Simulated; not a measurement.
# TiAl3 (I4/mmm): notebook, part 2 of 2

## 3. Relaxation of cell and atoms, PBEsol, target pressure 20 GPa, at which the enthalpy is minimised

The input, input.yaml:

```yaml
crystal:
  lattice:
    - [-1.9111067713, 1.9111067713, 4.2806687947]
    - [1.9111067713, -1.9111067713, 4.2806687947]
    - [1.9111067713, 1.9111067713, -4.2806687947]
  atoms:
    - { symbol: Ti, position: [0.0, 0.0, 0.0] }
    - { symbol: Al, position: [0.25, 0.75, 0.5] }
    - { symbol: Al, position: [0.75, 0.25, 0.5] }
    - { symbol: Al, position: [0.5, 0.5, 0.0] }
hamiltonian:
  xc: pbesol
  pseudopotentials: { kind: paw }
kpoints:
  mp_grid: { grid: [10, 10, 10] }
scf:
  occupations: { method: fermi_dirac, width: 0.05 }
output:
  forces: true
  stress: true
  eigenvalues: true
relax:
  f_tol: 0.01
  max_steps: 40
  cell: { stress_tol: 0.05, p_target: 20.0 }
```

Potentials or basis: built-in PAW.

Run with:

```sh
$ dft run input.yaml --threads 2 --pin off --max-ram 5632MiB --backend cpu --events-out ev --progress --plain --runs-dir out
```

Output:

```text
Warning: RAYON_NUM_THREADS=2 ignored (pool sized by the plan → 2); use --threads N
Engine: dft, aarch64-unknown-linux-gnu
Pseudopotentials: kind: paw
Pseudopotential: Ti, paw, valence charge 12, recommended cutoff 420 eV (normal), Ti.paw
Pseudopotential: Al, paw, valence charge 3, recommended cutoff 420 eV (normal), Al.paw
Functional definition: PBEsol
  exchange = pbesol_x
  correlation = pbesol_c
Crystal: 4 atoms, lattice volume = 62.538 Å³
Basis set: ecut = 420 eV, 1203 PW (Γ), exchange–correlation on 72×72×72 points (8 copies of the dense FFT grid, shifted against one another)
Bands: 15, of which v1, the nominal top of the filled ones, is band 11 counted from 1 (10 counted from 0)
Symmetry: 16 space group operations
Space group: I4/mmm (ITA 139), of the structure as read, at distance tolerance 4.0e-5 Å
k-points: 102 of 1000
Non-local potential: Ti, projectors of the file, l = 0: 3, l = 1: 2, l = 2: 3, l = 3: 1
Non-local potential: Al, projectors of the file, l = 0: 2, l = 1: 2, l = 2: 1
PAW form: soft (Blöchl's): semilocal exchange-correlation on the pseudo side does not see the compensation charge
PAW frozen core: Ti, regenerated for the run's functional, and the local potential with it (the file was generated under x = pbe(κ = 0.804, μ = 0.2195149727645171), c = pbe(β = 0.06672455060314922))
PAW frozen core: Al, regenerated for the run's functional, and the local potential with it (the file was generated under x = pbe(κ = 0.804, μ = 0.2195149727645171), c = pbe(β = 0.06672455060314922))
PAW one-centre angular grid: Ti, 590 points (default); XC on 64 Gauss nodes
PAW one-centre angular grid: Al, 110 points (default); XC on 64 Gauss nodes
[... 116 lines left out ...]
  E_paw        = -2389.468045  (= ΣΔE_a)
  E_vpaw       = -184.608628  (= ΣTr[D̂ρ^β])
  E_aug_tail   = 0.000113  (compensation charges beyond the density's cutoff)
  E_ewald      = -1221.603217
  E_core_change = 0.196801  (= ΣΔE_core)
  E_smearing   = -0.012043  (= −TS)
  E_closure    = -0.000000  (closes the sum)
  Σ components = -4048.723456   (vs F -4048.723456, Δ=0.00e0)
--- Forces (eV/Å), atoms counted from 1 ---
  atom   1  Ti     0.00000000     0.00000000     0.00000000
  atom   2  Al     0.00000000    -0.00000000     0.00000000
  atom   3  Al    -0.00000000     0.00000000     0.00000000
  atom   4  Al    -0.00000000     0.00000000     0.00000000
  max |Σ_I F_I| component: 5.20e-18 eV/Å
--- Stress (GPa, compression-positive) ---
       20.000138       0.000000       0.000000
        0.000000      20.000138      -0.000000
        0.000000       0.000000      19.998591
  P = ⅓ Tr σ = 19.9996 GPa (199.996 kbar)
--- Band table (eV; the first three rows and the last of 102) ---
  k-point 0: bands = ["-44.4219", "-20.8960", "-20.8960", "-20.8194", "0.4755", "8.3496", "8.5568", "9.5940", "9.9465", "9.9465", "12.2900", "13.3988", "13.3988", "13.5978", "14.7519"]
  k-point 1: bands = ["-44.4214", "-20.9013", "-20.9003", "-20.8187", "0.7076", "8.3367", "8.5449", "9.3988", "9.4179", "10.0518", "11.3971", "13.4379", "13.6243", "13.6740", "15.1439"]
  k-point 2: bands = ["-44.4199", "-20.9143", "-20.9115", "-20.8168", "1.3889", "7.9205", "8.3853", "9.0280", "9.0699", "9.9632", "10.1393", "13.4867", "13.8494", "13.9378", "15.3367"]
  k-point 101: bands = ["-44.4217", "-20.8966", "-20.8966", "-20.8267", "2.2924", "3.2457", "9.0455", "10.4744", "10.4744", "11.0072", "12.0860", "12.0860", "12.4546", "14.6653", "17.4144"]
--- Relaxed structure (5 steps of the walk, 5 accepted, 2 SCFs on fresh bases) ---
  F+E_penalty+E_count = -4048.72345575 eV   max|allowed force component| = 1.431e-17 eV/Å   (the final SCF, on the basis selected at the relaxed cell)
  cell:  # Å, volume = 54.3187 Å³
    - [-1.8253318906619886, 1.8253318906619886, 4.07573297015279]
    - [1.8253318906619886, -1.8253318906619886, 4.07573297015279]
    - [1.8253318906619886, 1.8253318906619886, -4.07573297015279]
  atoms:
    - { symbol: Ti, position: [6.284625236279354e-36, 6.769477654156933e-35, 6.554352687391526e-35] }
    - { symbol: Al, position: [0.25, 0.75, 0.5] }
    - { symbol: Al, position: [0.75, 0.25, 0.5] }
    - { symbol: Al, position: [0.5, 0.5, 7.67204266368003e-35] }
```

Wall time 17 s (2 threads of Arm Neoverse V2, shared host); peak memory 0.43 GiB.

What came out:

```
Free energy                                            : -4048.7235 eV
Relaxed volume                                         : 13.58 Å³/atom
Relaxed cell                                           : a = 4.824 Å, b = 4.824 Å, c = 4.824 Å, α = 135.54°, β = 135.54°, γ = 64.70°
Space group after relaxing (to 0.05 Å)                 : I4/mmm (No. 139)
Energy change on relaxing (the enthalpy is what falls) : +110.6 meV/atom
Ionic steps                                            : 7
Pressure after relaxing                                : 20.0 GPa
Band gap on the k mesh                                 : none (metal or under the smearing width)
```

Step by step:
| step | energy change (eV) | largest force (eV/Å) | volume (Å³) |
| --- | --- | --- | --- |
| 1 | 0.0000 | 0.0000 | 62.54 |
| 2 | 0.3902 | 0.0000 | 54.75 |
| 3 | 0.4487 | 0.0000 | 54.26 |
| 4 | 0.4390 | 0.0000 | 54.33 |
| 5 | 0.4402 | 0.0000 | 54.33 |
| 6 | 0.4422 | 0.0000 | 54.32 |
| 7 | 0.4422 | 0.0000 | 54.32 |

Final structure:
```
Ti Al
1.0
    -1.82533    1.82533    4.07573
     1.82533   -1.82533    4.07573
     1.82533    1.82533   -4.07573
Ti Al
1 3
Cartesian
  0.0000 0.0000 0.0000
  1.8253 0.0000 2.0379
  0.0000 1.8253 2.0379
  0.0000 0.0000 4.0757
```

Caveat: the plane-wave basis is chosen anew once the cell has moved, so the energies of steps on either side of that aren't comparable; the PAW data sets come from PBE, with cores solved anew for the run's functional, which leaves a small shift of forces and pressure.

## 4. Relaxation of cell and atoms, PBEsol, target pressure 30 GPa, at which the enthalpy is minimised

input.yaml: that of step 3 with these lines changed.

```diff
@@ -21,2 +21,6 @@
   eigenvalues: true
+  write_density: true
+  write_potential: true
+  elf: true
+  volumetric_format: npy
 relax:
@@ -24,2 +28,2 @@
   max_steps: 40
-  cell: { stress_tol: 0.05, p_target: 20.0 }
+  cell: { stress_tol: 0.05, p_target: 30.0 }
```

Run with:

```sh
$ dft run input.yaml --threads 2 --pin off --max-ram 5632MiB --backend cpu --events-out ev --progress --plain --runs-dir out
```

Wall time 20 s (2 threads of Arm Neoverse V2, shared host); peak memory 0.43 GiB.

It converged, with:

- Free energy: -4048.3186 eV
- Relaxed volume: 12.93 Å³/atom
- Relaxed cell: a = 4.745 Å, b = 4.745 Å, c = 4.745 Å, α = 135.52°, β = 135.52°, γ = 64.73°
- Space group after relaxing (to 0.05 Å): I4/mmm (No. 139)
- Energy change on relaxing (the enthalpy is what falls): +211.8 meV/atom
- Ionic steps: 8
- Pressure after relaxing: 30.0 GPa
- Band gap on the k mesh: none (metal or under the smearing width)

The path:
| step | energy change (eV) | largest force (eV/Å) | volume (Å³) |
| --- | --- | --- | --- |
| 1 | 0.0000 | 0.0000 | 62.54 |
| 2 | 0.4430 | 0.0000 | 54.30 |
| 3 | 0.9685 | 0.0000 | 51.08 |
| 4 | 0.8365 | 0.0000 | 51.75 |
| 5 | 0.8434 | 0.0000 | 51.72 |
| 6 | 0.8448 | 0.0000 | 51.72 |
| 7 | 0.8471 | 0.0000 | 51.70 |
| 8 | 0.8471 | 0.0000 | 51.70 |

Final structure:
```
CELL_PARAMETERS angstrom
-1.79592 1.79592 4.00773
1.79592 -1.79592 4.00773
1.79592 1.79592 -4.00773
ATOMIC_POSITIONS crystal
Ti 0.00000 0.00000 0.00000
Al 0.25000 0.75000 0.50000
Al 0.75000 0.25000 0.50000
Al 0.50000 0.50000 0.00000
```

Levels at points of the mesh, in eV from the Fermi level:
```csv
k point,band 7,band 8,band 9,band 10,band 11,band 12,band 13,band 14,band 15
"(0.00, 0.00, 0.00)",-2.82,-1.85,-1.43,-1.43,1.00,2.21,2.21,2.30,3.78
"(0.00, 0.00, -0.50)",-4.69,-4.23,-2.79,-2.29,-1.21,2.31,2.49,3.13,3.55
"(0.00, -0.50, 0.00)",-4.08,-2.85,-1.21,-0.38,0.60,2.34,2.43,3.38,3.53
"(-0.50, -0.50, -0.50)",-2.39,-0.81,-0.81,-0.35,0.77,0.77,1.18,3.43,6.58
```

Caveat: the volume moved by over 15 %; the plane-wave basis is chosen anew once the cell has moved, so the energies of steps on either side of that aren't comparable; the PAW data sets come from PBE, with cores solved anew for the run's functional, which leaves a small shift of forces and pressure.

## 5. The runs side by side

```csv
cell,target pressure (GPa),gap on the mesh (eV),pressure (GPa)
relaxed to 10 GPa,10,none,10.0
relaxed to 20 GPa,20,none,20.0
relaxed to 30 GPa,30,none,30.0
```

Alike in all rows: task relaxation of cell and atoms; level PBEsol; potentials or basis built-in PAW; no spin polarisation; k mesh 10 × 10 × 10; cutoff (eV) 420; smearing fermi-dirac 0.05 eV.

Caveats: the plane-wave basis is chosen anew once the cell has moved, so the energies of steps on either side of that aren't comparable; the PAW data sets come from PBE, with cores solved anew for the run's functional, which leaves a small shift of forces and pressure; the volume moved by over 15 % (some runs).

Absolute energies hang on the potentials; compare differences alone.
